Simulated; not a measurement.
# MnPt (P4/mmm): further runs

The runs below take MnPt through single point, with PBEsol.

All numbers are computed with an electronic-structure code; they aren't measurements. Logs are shortened: lines on timing, memory, paths and dates and some standing lists are left out, and cuts for length are marked.

### 1 The structure

It takes space group P4/mmm (No. 123, tetragonal). The conventional cell has a = 2.830 Å, b = 2.830 Å, c = 3.660 Å, α = 90.00°, β = 90.00°, γ = 90.00°. Pt (site symmetry 4/mmm) is surrounded by 8 Mn at 2.71 Å and 4 Pt at 2.83 Å. Mn (site symmetry 4/mmm) is surrounded by 8 Pt at 2.71 Å and 4 Mn at 2.83 Å.

### 2 Single point, PBEsol, collinear spin, ferromagnetic start, 13.78 Å³/atom (volume scaled by 0.94)

input.yaml reads:

```yaml
crystal:
  lattice:
    - [2.7722286877, 0.0, 0.0]
    - [0.0, 2.7722286877, 0.0]
    - [0.0, 0.0, 3.5852851579]
  atoms:
    - { symbol: Pt, position: [0.5, 0.5, 0.5] }
    - { symbol: Mn, position: [0.0, 0.0, 0.0], spin: 4.0 }
kpoints:
  mp_grid: { grid: [9, 9, 7] }
scf:
  occupations: { method: fermi_dirac, width: 0.05 }
hamiltonian:
  xc: pbesol
  pseudopotentials: { kind: all_electron, lapw: { basis_error: 0.0005 } }
magnetization:
  spin_polarized: true
output:
  forces: true
  stress: true
  eigenvalues: true
```

Potentials or basis: all-electron LAPW, scalar-relativistic.

Run with:

```
$ dft run input.yaml --threads 2 --pin off --max-ram 6144MiB --backend cpu --events-out ev --progress --plain --runs-dir out
```

The program printed:

```text
Warning: RAYON_NUM_THREADS=2 ignored (pool sized by the plan → 2); use --threads N
LAPW: plane waves up to 8.874 Å⁻¹, error target 5.0e-4 eV per atom; small_component_spin mean_spin; Mn in spheres of 1.289 Å, 15 of its electrons in bands, Dirac shells []; Pt in spheres of 1.367 Å, 42 of its electrons in bands, Dirac shells [] (how accurate: hamiltonian.pseudopotentials.lapw.basis_error, Limitations)
Engine: dft, aarch64-unknown-linux-gnu
Pseudopotentials: kind: all_electron
Pseudopotential: Pt, LAPW, valence charge 42, lapw/all_electron/scalar/gaussian/Pt, Koelling and Harmon's equation, gaussian nucleus
Pseudopotential: Mn, LAPW, valence charge 15, lapw/all_electron/scalar/gaussian/Mn, Koelling and Harmon's equation, gaussian nucleus
Functional definition: PBEsol
  exchange = pbesol_x
  correlation = pbesol_c
Crystal: 2 atoms, lattice volume = 27.554 Å³
Basis set: ecut = 300.02031545876287 eV, 311 PW (Γ), exchange–correlation at level 2
Bands: 37, of which v1, the nominal top of the filled ones, is band 29 counted from 1 (28 counted from 0)
Symmetry: 16 space group operations
Space group: P4/mmm (ITA 123), of the structure as read, at distance tolerance 3.0e-5 Å
Magnetic group: BNS 123.339 (UNI 999), of the structure as read, at distance tolerance 3.0e-5 Å
k-points: 60 of 567
Non-local potential: Pt, projectors of the file, none
Non-local potential: Mn, projectors of the file, none
Initial density: superposition of atomic densities (chi_scale 0.1, normalization cell)
Starting moments: Σ|m| = 4 μB on 1 of 2 sites
Initial wavefunctions: plane waves of lowest kinetic energy (no species holds an atomic orbital)
Functional: x = pbesol(κ = 0.804, μ = 0.12345679012345678), c = pbesol(β = 0.046)
iter 1 solved again at ethr=5.86e-3 eV; its pass at ethr=1.00e-1 eV (dr2=3.34e0 eV) is discarded
SCF iter   1: F=—  HF=-532318.108375 eV  |F-HF|=—  |Δ(HF+E_count)|=         —  Δρ=6.54e-2 (↑3.61e-2 ↓6.54e-2)  dr2=3.34e0  dr2_m=2.96e-1  M=2.719 μB ∫|m|=2.833 μB  β_m=0.30  ethr=5.86e-3  ⟨swp⟩=2.0  Hψ=28332  notcnv=0
Mixer restart at iter 1: flushing history
preconditioner: auto → Kerker (q_TF=auto, 3.080 Å⁻¹)  [metal: Δε(μ)=0.011 eV  Ē_g=11.366 eV  σ=0.050 eV  W_gap=0.06  n_scr=14 (ndim 8)  ℏωp=29.2 eV  f_vac=0.000  D(μ)=2.53/eV (n_scr^D=28)]
spin=Collinear: Kerker preconditioning applied to the charge; magnetization (m = ρ↑ − ρ↓) channel mixes plain (no charge-response kernel on spin).
iter 2 solved again at ethr=3.91e-5 eV; its pass at ethr=5.86e-3 eV (dr2=2.23e-2 eV) is discarded
SCF iter   2: F=—  HF=-532316.625918 eV  |F-HF|=—  |Δ(HF+E_count)|=    1.48e0  Δρ=1.05e-2 (↑6.73e-3 ↓1.05e-2)  dr2=2.23e-2  dr2_m=1.16e-2  M=3.838 μB ∫|m|=3.877 μB  β_m=0.28  ethr=3.91e-5  ⟨swp⟩=2.0  Hψ=22316  notcnv=0
SCF iter   3: F=—  HF=-532316.618610 eV  |F-HF|=—  |Δ(HF+E_count)|=         —  Δρ=1.03e-2 (↑3.27e-3 ↓1.03e-2)  dr2=5.48e-2  dr2_m=6.02e-3  M=3.784 μB ∫|m|=3.833 μB  β_m=0.45  ethr=3.91e-5  ⟨swp⟩=2.1  Hψ=13162  notcnv=0
the basis was enlarged: its passes take 2.8 MiB over the memory plan, 2 of 2 planned eigensolver slots
SCF iter   4: F=—  HF=-532316.621021 eV  |F-HF|=—  |Δ(HF+E_count)|=   2.41e-3  Δρ=5.56e-3 (↑3.28e-3 ↓5.56e-3)  dr2=6.47e-3  dr2_m=3.32e-3  M=3.872 μB ∫|m|=3.930 μB  β_m=0.73  ethr=3.91e-5  ⟨swp⟩=2.0  Hψ=12878  notcnv=0
SCF iter   5: F=—  HF=-532316.635908 eV  |F-HF|=—  |Δ(HF+E_count)|=         —  Δρ=1.41e-3 (↑1.18e-3 ↓1.41e-3)  dr2=9.95e-4  dr2_m=2.34e-4  M=3.903 μB ∫|m|=3.979 μB  β_m=0.73  ethr=1.14e-5  ⟨swp⟩=2.7  Hψ=12775  notcnv=0
Mixer restart at iter 5: flushing history
SCF iter   6: F=—  HF=-532316.635792 eV  |F-HF|=—  |Δ(HF+E_count)|=   1.16e-4  Δρ=9.34e-4 (↑7.51e-4 ↓9.34e-4)  dr2=1.34e-3  dr2_m=1.42e-5  M=3.901 μB ∫|m|=3.978 μB  β_m=0.66  ethr=1.75e-6  ⟨swp⟩=2.0  Hψ=12586  notcnv=0
SCF iter   7: F=—  HF=-532316.634586 eV  |F-HF|=—  |Δ(HF+E_count)|=   1.21e-3  Δρ=6.26e-4 (↑4.95e-4 ↓6.26e-4)  dr2=1.65e-4  dr2_m=3.54e-5  M=3.912 μB ∫|m|=3.989 μB  β_m=0.69  ethr=1.75e-6  ⟨swp⟩=2.0  Hψ=12586  notcnv=0
SCF iter   8: F=—  HF=-532316.634725 eV  |F-HF|=—  |Δ(HF+E_count)|=   1.39e-4  Δρ=4.11e-4 (↑4.11e-4 ↓3.18e-4)  dr2=2.08e-4  dr2_m=9.90e-6  M=3.913 μB ∫|m|=3.991 μB  β_m=0.56  ethr=2.89e-7  ⟨swp⟩=2.0  Hψ=12587  notcnv=0
SCF iter   9: F=—  HF=-532316.634494 eV  |F-HF|=—  |Δ(HF+E_count)|=   2.31e-4  Δρ=1.35e-4 (↑1.35e-4 ↓1.17e-4)  dr2=3.02e-5  dr2_m=9.00e-8  M=3.914 μB ∫|m|=3.992 μB  β_m=0.54  ethr=2.89e-7  ⟨swp⟩=2.0  Hψ=12586  notcnv=0
SCF iter  10: F=—  HF=-532316.634485 eV  |F-HF|=—  |Δ(HF+E_count)|=   9.29e-6  Δρ=1.07e-4 (↑1.07e-4 ↓8.82e-5)  dr2=1.96e-5  dr2_m=5.99e-8  M=3.914 μB ∫|m|=3.992 μB  β_m=0.77  ethr=5.29e-8  ⟨swp⟩=2.0  Hψ=12586  notcnv=0
SCF iter  11: F=—  HF=-532316.634484 eV  |F-HF|=—  |Δ(HF+E_count)|=   6.66e-7  Δρ=2.53e-5 (↑2.37e-5 ↓2.53e-5)  dr2=1.35e-6  dr2_m=7.88e-9  M=3.915 μB ∫|m|=3.992 μB  β_m=0.83  ethr=3.45e-8  ⟨swp⟩=2.0  Hψ=12586  notcnv=0
SCF iter  12: F=—  HF=-532316.634484 eV  |F-HF|=—  |Δ(HF+E_count)|=   2.17e-7  Δρ=5.31e-6 (↑4.40e-6 ↓5.31e-6)  dr2=4.24e-8  dr2_m=1.00e-10  M=3.915 μB ∫|m|=3.993 μB  β_m=0.90  ethr=2.37e-9  ⟨swp⟩=2.0  Hψ=12586  notcnv=0
SCF iter  13: F=-532316.634484 eV  HF=-532316.634484 eV  |F-HF|=2.91e-9  |Δ(HF+E_count)|=   8.96e-9  Δρ=2.45e-6 (↑2.45e-6 ↓2.37e-6)  dr2=5.14e-9  dr2_m=7.96e-11  M=3.915 μB ∫|m|=3.993 μB  ethr=7.43e-11  ⟨swp⟩=2.0  Hψ=12586  notcnv=0
SCF 1 converged in 13 iterations: F = -532316.634484 eV  dr2 = 5.14e-9
SCF converged after 13 iterations
Magnetization: 3.9149 μB (30.4575 up, 26.5425 down)
Absolute magnetization: 3.9927 μB (∫|ρ↑−ρ↓|)
Spin contamination: 0.0881 ħ² per cell (⟨S²⟩ above its minimum at these occupations)
Per-site moments (μB) at R_I (Å): [(0.34872242665188224, 1.367366190387174), (3.532882232430678, 1.2889834014450066)]
Free energy (F): -532316.634484 eV
Harris-Foulkes:  -532316.634484 eV  (|F-HF|=2.91e-9)
Internal energy: -532316.621247 eV  (E = F + TS)
E sigma→0 (E₀):  -532316.627866 eV
Entropy (-TS):   -0.013237 eV (-6.618 meV/atom)
Fermi energy:    23.976459 eV
--- Per-component energies (eV) ---
  E_band       = -3623.733330
  E_kinetic    = 600577.385326
  E_xc         = -10948.715841
  E_electrostatic = -1121945.290732  (all electrons and nuclei)
  E_smearing   = -0.013237  (= −TS)
  E_closure    = 0.000000  (closes the sum)
  E_atoms      = -532299.142757  (free atoms, spherical and without spin; not in F)
  Σ components = -532316.634484   (vs F -532316.634484, Δ=0.00e0)
  Basis errors (estimates in eV, not in F): energy 1.3e-4 per atom: plane waves 1.0e-4 (5.2e-5 summed), levels above the bands 3.0e-110, relativity 9.8e-9, radial functions 2.4e-5, core shells 1.6e-7; eigenvalues (radial functions only) 1.4e-6; not estimated: angular momenta, meshes, grids; target (lapw.basis_error) 5.0e-4; muffin-tin radii Mn 1.289 Å, Pt 1.367 Å
--- Forces (eV/Å), atoms counted from 1 ---
  atom   1  Pt     0.00000000     0.00000000     0.00000000
  atom   2  Mn    -0.00000000     0.00000000     0.00000000
  max |Σ_I F_I| component: 4.93e-31 eV/Å
--- Stress (GPa, compression-positive) ---
        7.485552       0.000000       0.000000
        0.000000       7.485552       0.000000
        0.000000       0.000000       5.436807
  P = ⅓ Tr σ = 6.8026 GPa (68.026 kbar)
--- Band table (eV; the first three rows and the last of 120) ---
  k-point 0 ↑: bands = ["-279.3324", "-279.3193", "-279.3122", "-279.3122", "-279.2749", "-74.8381", "-56.6571", "-43.2873", "-43.2837", "-43.2837", "-43.2752", "-43.2506", "-43.2506", "-43.2441", "-29.0396", "-28.9394", "-28.9394", "-25.4996", "-25.4652", "-25.4652", "14.0905", "17.3943", "17.5541", "20.4767", "20.4767", "21.3303", "21.9461", "22.6976", "23.6353", "24.0442", "24.0442", "26.8884", "34.7162", "34.7162", "34.9881", "40.4655", "42.2690"]
  k-point 1 ↑: bands = ["-279.3324", "-279.3193", "-279.3122", "-279.3122", "-279.2749", "-74.8380", "-56.6571", "-43.2873", "-43.2837", "-43.2837", "-43.2752", "-43.2506", "-43.2506", "-43.2441", "-29.0394", "-28.9387", "-28.9387", "-25.5040", "-25.4660", "-25.4660", "14.3711", "17.5274", "17.6519", "20.5779", "20.5779", "21.1710", "22.0221", "22.5761", "23.5430", "23.7467", "23.7467", "25.6711", "35.3345", "35.3345", "36.4743", "40.0330", "42.8752"]
  k-point 2 ↑: bands = ["-279.3324", "-279.3193", "-279.3122", "-279.3122", "-279.2749", "-74.8380", "-56.6571", "-43.2873", "-43.2837", "-43.2837", "-43.2752", "-43.2506", "-43.2506", "-43.2441", "-29.0388", "-28.9372", "-28.9372", "-25.5141", "-25.4677", "-25.4677", "15.1335", "17.8479", "17.9071", "20.7804", "20.8766", "20.8766", "22.2388", "22.2411", "23.0517", "23.0517", "23.2903", "23.5058", "36.9586", "36.9586", "39.0254", "39.5189", "43.0344"]
  k-point 59 ↓: bands = ["-279.2867", "-279.2802", "-279.2802", "-279.2743", "-279.2493", "-74.5857", "-52.8502", "-43.2308", "-43.2229", "-43.2229", "-43.2121", "-43.2080", "-43.2016", "-43.2016", "-28.8819", "-28.8813", "-28.7246", "-21.8748", "-21.8744", "-21.8128", "18.1573", "19.0954", "19.1684", "21.4856", "22.6939", "22.7831", "23.0992", "24.5731", "25.9489", "26.8900", "30.1912", "31.8548", "31.9337", "33.1846", "33.8092", "34.1593", "35.6674"]
```

Wall time 37 s (2 threads of Arm Neoverse V1, shared host); peak memory 0.62 GiB.

Results:

- Free energy: -532316.6345 eV
- Pressure: 6.8 GPa
- Band gap on the k mesh: none (metal or under the smearing width)
- Net moment: 3.91 μB per cell
- Absolute moment: 3.99 μB per cell
- Site moments: Pt +0.35; Mn +3.53 μB

### 3 Single point, PBEsol, collinear spin, ferromagnetic start, 14.07 Å³/atom (volume scaled by 0.96)

input.yaml, as its differences from that of step 2:

```diff
@@ -2,5 +2,5 @@
   lattice:
-    - [2.7722286877, 0.0, 0.0]
-    - [0.0, 2.7722286877, 0.0]
-    - [0.0, 0.0, 3.5852851579]
+    - [2.7917520681, 0.0, 0.0]
+    - [0.0, 2.7917520681, 0.0]
+    - [0.0, 0.0, 3.6105344768]
   atoms:
```

Potentials or basis: all-electron LAPW, scalar-relativistic.

Run with:

```
$ dft run input.yaml --threads 2 --pin off --max-ram 6144MiB --backend cpu --events-out ev --progress --plain --runs-dir out
```

Run time: 36 s. Hardware: 2 threads of Arm Neoverse V1, shared host; peak memory 0.63 GiB.

It converged, with:

- Free energy: -532316.6517 eV
- Pressure: 2.7 GPa
- Band gap on the k mesh: none (metal or under the smearing width)
- Net moment: 3.99 μB per cell
- Absolute moment: 4.07 μB per cell
- Site moments: Pt +0.35; Mn +3.61 μB

### 4 Single point, PBEsol, collinear spin, ferromagnetic start, 14.36 Å³/atom (volume scaled by 0.98)

input.yaml, as its differences from that of step 3:

```diff
@@ -2,5 +2,5 @@
   lattice:
-    - [2.7917520681, 0.0, 0.0]
-    - [0.0, 2.7917520681, 0.0]
-    - [0.0, 0.0, 3.6105344768]
+    - [2.8110061391, 0.0, 0.0]
+    - [0.0, 2.8110061391, 0.0]
+    - [0.0, 0.0, 3.6354355015]
   atoms:
```

Run with:

```
$ dft run input.yaml --threads 2 --pin off --max-ram 6144MiB --backend cpu --events-out ev --progress --plain --runs-dir out
```

It took 37 s on 2 threads of Arm Neoverse V1, shared host; peak memory 0.62 GiB.

It converged, with:

| Item | Value |
| --- | --- |
| Free energy | -532316.6547 eV |
| Pressure | -1.0 GPa |
| Band gap on the k mesh | none (metal or under the smearing width) |
| Net moment | 4.06 μB per cell |
| Absolute moment | 4.14 μB per cell |
| Site moments | Pt +0.35; Mn +3.68 μB |

### 5 Single point, PBEsol, collinear spin, ferromagnetic start, 14.66 Å³/atom

input.yaml, as its differences from that of step 4:

```diff
@@ -2,5 +2,5 @@
   lattice:
-    - [2.8110061391, 0.0, 0.0]
-    - [0.0, 2.8110061391, 0.0]
-    - [0.0, 0.0, 3.6354355015]
+    - [2.83, 0.0, 0.0]
+    - [0.0, 2.83, 0.0]
+    - [0.0, 0.0, 3.66]
   atoms:
```

Run with:

```
$ dft run input.yaml --threads 2 --pin off --max-ram 6144MiB --backend cpu --events-out ev --progress --plain --runs-dir out
```

It took 37 s on 2 threads of Arm Neoverse V1, shared host; peak memory 0.63 GiB.

It converged, with:

```
Free energy            : -532316.6452 eV
Pressure               : -4.1 GPa
Band gap on the k mesh : none (metal or under the smearing width)
Net moment             : 4.14 μB per cell
Absolute moment        : 4.22 μB per cell
Site moments           : Pt +0.35; Mn +3.75 μB
```

### 6 Single point, PBEsol, collinear spin, ferromagnetic start, 14.95 Å³/atom (volume scaled by 1.02)

input.yaml, as its differences from that of step 5:

```diff
@@ -2,5 +2,5 @@
   lattice:
-    - [2.83, 0.0, 0.0]
-    - [0.0, 2.83, 0.0]
-    - [0.0, 0.0, 3.66]
+    - [2.8487422681, 0.0, 0.0]
+    - [0.0, 2.8487422681, 0.0]
+    - [0.0, 0.0, 3.684239117]
   atoms:
```

Potentials or basis: all-electron LAPW, scalar-relativistic.

Run with:

```
$ dft run input.yaml --threads 2 --pin off --max-ram 6144MiB --backend cpu --events-out ev --progress --plain --runs-dir out
```

It took 37 s on 2 threads of Arm Neoverse V1, shared host; peak memory 0.63 GiB.

Results (log left out):

| Property | Result |
| --- | --- |
| Free energy | -532316.6248 eV |
| Pressure | -7.0 GPa |
| Band gap on the k mesh | none (metal or under the smearing width) |
| Net moment | 4.21 μB per cell |
| Absolute moment | 4.29 μB per cell |
| Site moments | Pt +0.35; Mn +3.82 μB |

### 7 Single point, PBEsol, collinear spin, ferromagnetic start, 15.24 Å³/atom (volume scaled by 1.04)

input.yaml, as its differences from that of step 6:

```diff
@@ -2,5 +2,5 @@
   lattice:
-    - [2.8487422681, 0.0, 0.0]
-    - [0.0, 2.8487422681, 0.0]
-    - [0.0, 0.0, 3.684239117]
+    - [2.8672411128, 0.0, 0.0]
+    - [0.0, 2.8672411128, 0.0]
+    - [0.0, 0.0, 3.708163418]
   atoms:
```

Run with:

```
$ dft run input.yaml --threads 2 --pin off --max-ram 6144MiB --backend cpu --events-out ev --progress --plain --runs-dir out
```

Run time: 36 s. Hardware: 2 threads of Arm Neoverse V1, shared host; peak memory 0.62 GiB.

It converged, with:

* Free energy: -532316.5944 eV
* Pressure: -9.6 GPa
* Band gap on the k mesh: none (metal or under the smearing width)
* Net moment: 4.26 μB per cell
* Absolute moment: 4.35 μB per cell
* Site moments: Pt +0.34; Mn +3.88 μB

### 8 Single point, PBEsol, collinear spin, ferromagnetic start, 15.54 Å³/atom (volume scaled by 1.06)

input.yaml, as its differences from that of step 7:

```diff
@@ -2,5 +2,5 @@
   lattice:
-    - [2.8672411128, 0.0, 0.0]
-    - [0.0, 2.8672411128, 0.0]
-    - [0.0, 0.0, 3.708163418]
+    - [2.8855042875, 0.0, 0.0]
+    - [0.0, 2.8855042875, 0.0]
+    - [0.0, 0.0, 3.7317829301]
   atoms:
```

Run with:

```
$ dft run input.yaml --threads 2 --pin off --max-ram 6144MiB --backend cpu --events-out ev --progress --plain --runs-dir out
```

Wall time 36 s (2 threads of Arm Neoverse V1, shared host); peak memory 0.63 GiB.

Results (log left out):

```
Free energy            : -532316.5549 eV
Pressure               : -12.0 GPa
Band gap on the k mesh : none (metal or under the smearing width)
Net moment             : 4.31 μB per cell
Absolute moment        : 4.39 μB per cell
Site moments           : Pt +0.34; Mn +3.93 μB
```

### 9 For comparison

An earlier run on the cell as given: functional PBEsol; potentials or basis all-electron LAPW, scalar-relativistic; cutoff 266 eV (chosen from the basis error); basis error allowed 0.001 eV/atom; k mesh 9 × 9 × 7; occupations fermi-dirac, width 0.05 eV; collinear spin, ferromagnetic start; starting moments [0.0, 4.0] μB.

- Pressure: -4.1 GPa
- Band gap on the k mesh: none (metal or under the smearing width)
- Net moment: 4.14 μB per cell
- Absolute moment: 4.22 μB per cell
- Site moments: Pt +0.35; Mn +3.75 μB
